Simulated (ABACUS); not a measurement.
## Y2BiO2: single point with PBE

Y2BiO2:

```
Bi Y O
1.0
    -1.93561    1.93561    6.73631
     1.93561   -1.93561    6.73631
     1.93561    1.93561   -6.73631
Bi Y O
1 2 2
Direct
  0.00000 0.00000 0.00000
  0.33158 0.33158 0.00000
  0.66842 0.66842 0.00000
  0.25000 0.75000 0.50000
  0.75000 0.25000 0.50000
```

The cell comes from a database or a generator and needn't be the stable form of this composition.

| Quantity | Value |
| --- | --- |
| Program | ABACUS 3.10.1 |
| Task | single point |
| Functional | PBE |
| Potentials or basis | PseudoDojo NC SR 0.4.1 PBE standard |
| Cutoff | 1143 eV |
| Density cutoff | 4572 eV |
| Basis | plane waves |
| k mesh | 10 × 10 × 10 |
| Occupations | fermi-dirac, width 0.05 eV |
| Spin | no spin polarisation |
| Radial cutoff of the potentials (pseudo_rcut) | 10 bohr |
| SCF threshold on the density | 1e-08 |
| Max SCF steps | 100 |
| Eigensolver | dav |
| Mixing | broyden |
| Mixing share | 0.7 |
| Symmetry key | 1 |
| Bands | 30 |

```
Pressure               : 1.1 GPa
Largest force          : 0.024 eV/Å
Band gap on the k mesh : none (metal or under the smearing width)
```

Forces on the atoms (eV/Å):
```
Bi   0.000  0.000  0.000
Y    0.000  0.000  0.024
Y    0.000  0.000 -0.024
O    0.000  0.000  0.000
O    0.000  0.000  0.000
```

Levels at points of the mesh, in eV from the Fermi level:
```tsv
k point	band 21	band 22	band 23	band 24	band 25	band 26	band 27	band 28
(0.00, 0.00, 0.00)	-3.46	-3.46	-1.49	0.77	0.77	1.95	2.45	2.79
(0.50, 0.00, 0.50)	-4.55	-4.24	-3.33	-1.80	1.36	2.30	2.97	3.15
(0.50, 0.50, 0.00)	-3.62	-3.62	-2.88	-2.76	-0.92	0.94	1.78	1.90
(0.50, 0.50, 0.50)	-3.42	-3.42	-2.75	0.68	0.68	1.81	2.80	2.80
```

Run time: 7.4 min on 4 MPI ranks on Intel(R) Xeon(R) Platinum 8488C (Sapphire Rapids), with other jobs on the host, peak memory 0.84 GiB a rank.

Caveat: there are fewer bands than atomic start orbitals, so a level may be missed at k points of high symmetry; spin-orbit coupling is left out, which moves the levels of the heavy elements; an odd number of electrons without spin polarisation forces a metal; a magnetic or distorted state may lie lower.
